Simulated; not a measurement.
**SrCd: strain energy, fitted**

SrCd, Pm-3m, a = 4.044 Å. The structure is a COD entry; whether it is the stable form wasn't checked. The program: r2SCAN, PAW, 500 eV, Γ-centred 14×14×14 mesh on 2 atoms, Gaussian smearing 0.10 eV; no spin polarisation. Series: shear of c along a, cell held, atoms fixed by symmetry; x is the strain in per cent (engineering shear). y is the free energy over the unstrained cell, V0 = 33.070 Å³/atom. Symmetry makes y even in x.

| x (%) | y (meV/atom) |
| --- | --- |
| 0.0 | 0.00 |
| 2.0 | ? |
| 4.0 | 3.47 |
| 6.0 | 7.81 |
| 8.0 | 13.94 |
| 12.0 | 31.67 |

Question: Fit y = c2 x² + c4 x⁴ to the other rows, turn c2 into a modulus, and predict the missing energy.

Answer: Least squares on the rows shown. y = 0.21610 x² + 2.6623×10⁻⁵ x⁴. In eV per unit strain² c2 is 2.161; this is the shear stiffness (E = ½ C V0 γ²): 2 × 2.161 × 160.2 / (33.070) = 21 GPa. At x = 2.0 the fit asked for gives 0.86 meV/atom. The run gave 0.87 meV/atom, so the fit is 0.01 meV/atom too low, a small miss on the scale of the series.

Cost: 6 runs of about 11 core-minutes in all, on Arm Neoverse V1 (shared hosts).